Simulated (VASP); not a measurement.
# ZnCdSe2 (P-4m2) in VASP: notebook

Runs on ZnCdSe2. Level: PBE. Tasks: band structure.

Everything below comes from runs of VASP 6.6.1. Logs are shortened: lines on timing, memory, paths and dates and some standing lists are left out, and cuts for length are marked.

## Step 1: The structure

Symmetry: P-4m2, No. 115, tetragonal system. Conventional cell: a = 4.150 Å, b = 4.150 Å, c = 5.962 Å, α = 90.00°, β = 90.00°, γ = 90.00°. Cd (site symmetry -4m2) is surrounded by 4 Se at 2.64 Å. Se (site symmetry 2mm) is surrounded by 2 Zn at 2.47 Å and 2 Cd at 2.64 Å. Zn (site symmetry -4m2) is surrounded by 4 Se at 2.47 Å.

The cell comes from a database or a generator and needn't be the stable form of this composition.

## Step 2: Band structure, PBE

The input, POSCAR:

```
ZnCdSe2
1.0
    4.1504522600      0.0000000000      0.0000000000
    0.0000000000      4.1504522600      0.0000000000
    0.0000000000      0.0000000000      5.9619723100
Cd Se Zn
1 2 1
Direct
    0.0000000000      0.0000000000      0.0000000000
    0.5000000000      0.0000000000      0.2739225900
    0.0000000000      0.5000000000      0.7260774100
    0.5000000000      0.5000000000      0.5000000000
```

The input, INCAR.step1:

```
SYSTEM = ZnCdSe2
PREC = Accurate ; ENCUT = 600
EDIFF = 1E-6 ; ISMEAR = -1
SIGMA = 0.05 ; LREAL = .False.
LASPH = .True. ; NELM = 80
ALGO = Normal ; ISIF = 2
LWAVE = .False. ; LCHARG = .True.
GGA = PE
```

The input, KPOINTS.step1:

```
Automatic mesh
0
Gamma
  5 5 4
  0 0 0
```

The input, INCAR.step2:

```
SYSTEM = ZnCdSe2
PREC = Accurate ; ENCUT = 600
EDIFF = 1E-6 ; ISMEAR = 0
SIGMA = 0.05 ; LREAL = .False.
LASPH = .True. ; NELM = 80
ALGO = Normal ; ISIF = 2
LWAVE = .False. ; LCHARG = .False.
GGA = PE ; ICHARG = 11
```

The input, KPOINTS.step2:

```
path GXMGZRAZ,XR,MA
20
line-mode
reciprocal
 0.0000000000  0.0000000000  0.0000000000  G
 0.0000000000  0.5000000000  0.0000000000  X

 0.0000000000  0.5000000000  0.0000000000  X
 0.5000000000  0.5000000000  0.0000000000  M

 0.5000000000  0.5000000000  0.0000000000  M
 0.0000000000  0.0000000000  0.0000000000  G

 0.0000000000  0.0000000000  0.0000000000  G
 0.0000000000  0.0000000000  0.5000000000  Z

 0.0000000000  0.0000000000  0.5000000000  Z
 0.0000000000  0.5000000000  0.5000000000  R

 0.0000000000  0.5000000000  0.5000000000  R
 0.5000000000  0.5000000000  0.5000000000  A

 0.5000000000  0.5000000000  0.5000000000  A
 0.0000000000  0.0000000000  0.5000000000  Z

 0.0000000000  0.5000000000  0.0000000000  X
 0.0000000000  0.5000000000  0.5000000000  R

 0.5000000000  0.5000000000  0.0000000000  M
 0.5000000000  0.5000000000  0.5000000000  A
```

Potentials or basis: VASP PAW PBE potentials, release 54 (Cd, Se, Zn).

Launch:

```sh
$ cat potpaw_PBE.54/Cd/POTCAR potpaw_PBE.54/Se/POTCAR potpaw_PBE.54/Zn/POTCAR > POTCAR
$ cp INCAR.step1 INCAR
$ cp KPOINTS.step1 KPOINTS
$ mpirun -np 1 vasp_std > vasp.out
$ cp INCAR.step2 INCAR
$ cp KPOINTS.step2 KPOINTS
$ mpirun -np 1 vasp_std > vasp.out
```

OUTCAR:

```text
SYSTEM = ZnCdSe2
   PREC = Accurate
   ENCUT = 600
   EDIFF = 1E-6
   ISMEAR = 0
   LREAL = .False.
   LASPH = .True.
   NELM = 80
   ISIF = 2
   GGA = PE
   ICHARG = 11

 ion  position               nearest neighbor table
   1  0.000  0.000  0.000-   2 2.64   3 2.64   3 2.64   2 2.64
   2  0.500  0.000  0.274-   4 2.47   4 2.47   1 2.64   1 2.64
   3  0.000  0.500  0.726-   4 2.47   4 2.47   1 2.64   1 2.64
   4  0.500  0.500  0.500-   2 2.47   3 2.47   2 2.47   3 2.47

  LATTYP: Found a simple tetragonal cell.
 ALAT       =     4.1504522600
 C/A-ratio  =     1.4364632904

  Lattice vectors:

 A1 = (   4.1504522600,   0.0000000000,   0.0000000000)
 A2 = (   0.0000000000,   4.1504522600,   0.0000000000)
 A3 = (   0.0000000000,   0.0000000000,   5.9619723100)

Analysis of symmetry for initial positions (statically):
=====================================================================
 Subroutine PRICEL returns:
 Original cell was already a primitive cell.

 Routine SETGRP: Setting up the symmetry group for a
 simple tetragonal supercell.

 Subroutine GETGRP returns: Found  8 space group operations
 (whereof  8 operations were pure point group operations)
 out of a pool of 16 trial point group operations.

The static configuration has the point symmetry D_2d.

Analysis of symmetry for dynamics (positions and initial velocities):
=====================================================================
 Subroutine PRICEL returns:
 Original cell was already a primitive cell.

 Routine SETGRP: Setting up the symmetry group for a
 simple tetragonal supercell.

 Subroutine GETGRP returns: Found  8 space group operations
 (whereof  8 operations were pure point group operations)
 out of a pool of 16 trial point group operations.

The dynamic configuration has the point symmetry D_2d.

 Subroutine INISYM returns: Found  8 space group operations
 (whereof  8 operations are pure point group operations),
 and found     1 'primitive' translations

----------------------------------------------------------------------------------------

                                     Primitive cell

  volume of cell :     102.7024

  direct lattice vectors                    reciprocal lattice vectors
     4.150452260  0.000000000  0.000000000     0.240937598  0.000000000  0.000000000
     0.000000000  4.150452260  0.000000000     0.000000000  0.240937598  0.000000000
     0.000000000  0.000000000  5.961972310     0.000000000  0.000000000  0.167729729

  length of vectors
     4.150452260  4.150452260  5.961972310     0.240937598  0.240937598  0.167729729

  position of ions in fractional coordinates (direct lattice)
     0.000000000  0.000000000  0.000000000
     0.500000000  0.000000000  0.273922590
     0.000000000  0.500000000  0.726077410
     0.500000000  0.500000000  0.500000000

  ion indices of the primitive-cell ions
   primitive index   ion index
                 1           1
                 2           2
                 3           3
                 4           4

----------------------------------------------------------------------------------------

 KPOINTS: path GXMGZRAZ,XR,MA

Interpolating k-points between supplied coordinates.

 Line segments in fractional coordinates (reciprocal lattice):
    0.000000  0.000000  0.000000  ...  0.000000  0.500000  0.000000
    0.000000  0.500000  0.000000  ...  0.500000  0.500000  0.000000
    0.500000  0.500000  0.000000  ...  0.000000  0.000000  0.000000
    0.000000  0.000000  0.000000  ...  0.000000  0.000000  0.500000
    0.000000  0.000000  0.500000  ...  0.000000  0.500000  0.500000
    0.000000  0.500000  0.500000  ...  0.500000  0.500000  0.500000
    0.500000  0.500000  0.500000  ...  0.000000  0.000000  0.500000
    0.000000  0.500000  0.000000  ...  0.000000  0.500000  0.500000
    0.500000  0.500000  0.000000  ...  0.500000  0.500000  0.500000

 Generated    20 points on each line segment, for a total of    180 k-points:

 Following reciprocal coordinates:
            Coordinates               Weight
  0.000000  0.000000  0.000000      0.005556
  0.000000  0.026316  0.000000      0.005556
  0.000000  0.052632  0.000000      0.005556
  0.000000  0.078947  0.000000      0.005556
  0.000000  0.105263  0.000000      0.005556
  0.000000  0.131579  0.000000      0.005556
[... 16 lines left out ...]
  0.052632  0.500000  0.000000      0.005556
  0.078947  0.500000  0.000000      0.005556
 [... further k-points ...]
   k-points           NKPTS =    180   k-points in BZ     NKDIM =    180   number of bands    NBANDS=     22
   number of dos      NEDOS =    301   number of ions     NIONS =      4
   total plane-waves  NPLWV =  62208
   dimension x,y,z NGX =    36 NGY =   36 NGZ =   48
   dimension x,y,z NGXF=    72 NGYF=   72 NGZF=   96
   ions per type =               1   2   1
   NGX,Y,Z   is equivalent  to a cutoff of  14.42, 14.42, 13.38 a.u.
   NGXF,Y,Z  is equivalent  to a cutoff of  28.84, 28.84, 26.77 a.u.
 SYSTEM =  ZnCdSe2
   PREC   = accura    normal or accurate (medium, high low for compatibility)
   ISTART =      0    job   : 0-new  1-cont  2-samecut
   ICHARG =     11    charge: 1-file 2-atom 10-const
   ISPIN  =      1    spin polarized calculation?
   LNONCOLLINEAR =      F non collinear calculations
   LSORBIT =      F    spin-orbit coupling
   LASPH  =      T    aspherical Exc in radial PAW
   ENCUT  =  600.0 eV  44.10 Ry    6.64 a.u.   8.29  8.29 11.91*2*pi/ulx,y,z
   NELM   =     80;   NELMIN=  2; NELMDL=  0     # of ELM steps
   EDIFF  = 0.1E-05   stopping-criterion for ELM
   LREAL  =      F    real-space projection
   EDIFFG = 0.1E-04   stopping-criterion for IOM
   NSW    =      0    number of steps for IOM
   IBRION =     -1    ionic relax: 0-MD 1-quasi-New 2-CG
   NFREE  =      0    steps in history (QN), initial steepest desc. (CG)
   ISIF   =      2    stress and relaxation
   ISYM   =      2    0-nonsym 1-usesym 2-fastsym
   POTIM  = 0.5000    time-step for ionic-motion
   TEBEG  =    0.0;   TEEND  =   0.0 temperature during run
   PSTRESS=    0.0 pullay stress
   NELECT =      36.0000    total number of electrons
   NUPDOWN=      -1.0000    fix difference up-down
   EMIN   =  10.00;   EMAX   =-10.00  energy-range for DOS
   EFERMI =   0.00;   METHOD = LEGACY
   ISMEAR =     0;   SIGMA  =   0.05  broadening in eV -4-tet -1-fermi 0-gaus
   EFERMI_NEDOS =   21; number of points for ismear=-14 and -15
   IALGO  =     38    algorithm
   IMIX   =      4    mixing-type and parameters
     AMIX     =   0.40;   BMIX     =  1.00
     AMIX_MAG =   1.60;   BMIX_MAG =  1.00
  volume/ion in A,a.u.               =      25.68       173.27
  Fermi-wavevector in a.u.,A,eV,Ry     =   1.154291  2.181294 18.128243  1.332388
  Thomas-Fermi vector in A             =   2.290929
   LORBIT       =      0    0 simple, 1 ext, 2 COOP (PROOUT), +10 PAW based schemes
   GGA     = PE    functional components
   LHFCALC =     F    Hartree Fock is set to
   AEXX    =    0.0000 exact exchange contribution
   IVDW    =     0    specifies the selected vdW correction
   LEPSILON=     F    determine dielectric tensor
   LRPA    =     F    only Hartree local field effects (RPA)
 non-spin polarized calculation
 Gauss-broadening in eV      SIGMA  =   0.05
  energy-cutoff  :      600.00
  volume of cell :      102.70
 maximum number of plane-waves:      3464
 NGX is ok and might be reduce to    36

 number of electron      36.0000011 magnetization

 Free energy of the ion-electron system (eV)
  ---------------------------------------------------
  ext. energy  EPLUGINS =         0.00000000
  ---------------------------------------------------
  free energy    TOTEN  =       -11.02604401 eV

  energy without entropy =      -11.02604401  energy(sigma->0) =      -11.02604401

 E-fermi :   1.4826     XC(G=0):  -9.0486

 val. band max:        1.2112317033   @ k =   0.0000   0.0000   0.0000
 cond. band min:       1.9942911520   @ k =   0.0000   0.0000   0.0000
 fundamental gap:      0.7830594487
 Fermi energy:         1.4826333898

 k-point     1 :       0.0000    0.0000    0.0000
  band No.  band energies     occupation
      1     -11.6744      2.00000
      2     -10.9050      2.00000
      3      -6.6432      2.00000
      4      -6.6432      2.00000
      5      -6.5200      2.00000
      6      -6.4949      2.00000
[... 14 lines left out ...]
     21       4.7841      0.00000
     22       7.0879      0.00000

 k-point     2 :       0.0000    0.0263    0.0000
  band No.  band energies     occupation
      1     -11.6720      2.00000
      2     -10.9050      2.00000
      3      -6.6437      2.00000
      4      -6.6431      2.00000
      5      -6.5186      2.00000
      6      -6.4939      2.00000
[... 14 lines left out ...]
     21       4.8011      0.00000
     22       7.0768      0.00000

 k-point     3 :       0.0000    0.0526    0.0000
  band No.  band energies     occupation
      1     -11.6650      2.00000
      2     -10.9052      2.00000
      3      -6.6451      2.00000
      4      -6.6427      2.00000
      5      -6.5146      2.00000
      6      -6.4910      2.00000
[... 14 lines left out ...]
     21       4.8562      0.00000
     22       7.0389      0.00000
[... 476 lines left out ...]
 k-point    23 :       0.0526    0.5000    0.0000
  band No.  band energies     occupation
      1     -11.1442      2.00000
      2     -11.0687      2.00000
      3      -6.6190      2.00000
      4      -6.5967      2.00000
      5      -6.4526      2.00000
      6      -6.4283      2.00000
[... 14 lines left out ...]
     21       6.7069      0.00000
     22       7.0200      0.00000

 k-point    24 :       0.0789    0.5000    0.0000
  band No.  band energies     occupation
      1     -11.1369      2.00000
      2     -11.0637      2.00000
      3      -6.6161      2.00000
      4      -6.5914      2.00000
      5      -6.4593      2.00000
      6      -6.4223      2.00000
[... 14 lines left out ...]
     21       6.5041      0.00000
     22       7.0666      0.00000

 [... further k-points ...]

------------------------ aborting loop because EDIFF is reached ----------------------------------------

  FORCE on cell =-STRESS in cart. coord.  units (eV):
  Direction    XX          YY          ZZ          XY          YZ          ZX
  --------------------------------------------------------------------------------------
  -------------------------------------------------------------------------------------
  Total        2.4424881      2.4424881      0.9125425      0.0000000      0.0000000      0.0000000
  in kB       38.1032686     38.1032686     14.2358332      0.0000000      0.0000000      0.0000000
  external PRESSURE =      30.1474568 kB  Pullay stress =       0.0000000 kB

 VOLUME and BASIS-vectors are now :
 -----------------------------------------------------------------------------
  energy-cutoff  :      600.00
  volume of cell :      102.70
      direct lattice vectors                 reciprocal lattice vectors
     4.150452260  0.000000000  0.000000000     0.240937598  0.000000000  0.000000000
     0.000000000  4.150452260  0.000000000     0.000000000  0.240937598  0.000000000
     0.000000000  0.000000000  5.961972310     0.000000000  0.000000000  0.167729729

 POSITION                                       TOTAL-FORCE (eV/Angst)
 -----------------------------------------------------------------------------------
      0.00000      0.00000      0.00000        -0.000000      0.000000      0.000000
      2.07523      0.00000      1.63312         0.000000      0.000000      0.123524
      0.00000      2.07523      4.32885         0.000000      0.000000     -0.123524
      2.07523      2.07523      2.98099         0.000000     -0.000000      0.000000
 -----------------------------------------------------------------------------------
    total drift:                                0.000000      0.000000      0.000000

  FREE ENERGIE OF THE ION-ELECTRON SYSTEM (eV)
  ---------------------------------------------------
  free  energy   TOTEN  =       -11.0260440077 eV

  energy  without entropy=      -11.0260440077  energy(sigma->0) =      -11.02604401
```

Wall time 4.9 min (1 thread of AMD EPYC 7R13 (Zen 3), shared host); peak memory 0.63 GiB.

Results:

```yaml
Band_gap_on_the_k_mesh: 0.78 eV, direct
Band_gap_along_the_path: 0.78 eV, direct
```

Levels at the corners of the path, in eV from the valence-band top:
```
point  band 15  band 16  band 17  band 18  band 19  band 20  band 21  band 22
    Γ    -2.03    -0.16     0.00     0.00     0.78     3.17     3.57     5.88
    X    -2.50    -2.11    -1.07    -0.62     3.57     4.12     5.71     5.77
    X    -2.50    -2.11    -1.07    -0.62     3.57     4.12     5.71     5.77
    M    -2.13    -2.00    -2.00    -1.89     3.03     3.03     3.25     3.86
    M    -2.13    -2.00    -2.00    -1.89     3.03     3.03     3.25     3.86
    Γ    -2.03    -0.16     0.00     0.00     0.78     3.17     3.57     5.88
    Γ    -2.03    -0.16     0.00     0.00     0.78     3.17     3.57     5.88
    Z    -1.42    -1.42    -0.85    -0.85     3.27     3.66     4.09     4.16
    Z    -1.42    -1.42    -0.85    -0.85     3.27     3.66     4.09     4.16
    R    -1.06    -0.87    -0.81    -0.57     2.28     2.43     5.95     6.42
    R    -1.06    -0.87    -0.81    -0.57     2.28     2.43     5.95     6.41
    A    -2.58    -2.39    -2.39    -2.39     4.96     5.28     5.28     5.35
    A    -2.58    -2.39    -2.39    -2.39     4.96     5.28     5.28     5.35
    Z    -1.42    -1.42    -0.85    -0.85     3.27     3.66     4.09     4.16
    X    -2.50    -2.11    -1.07    -0.62     3.57     4.12     5.71     5.77
    R    -1.06    -0.87    -0.81    -0.57     2.28     2.43     5.95     6.40
    M    -2.13    -2.00    -2.00    -1.89     3.03     3.03     3.25     3.86
    A    -2.58    -2.39    -2.39    -2.39     4.96     5.28     5.28     5.35
```

Caveat: the log is that of the step along the path at fixed density, whose energy, stress, charges and moments have no meaning.

(Part 1 of 2 ends here.)
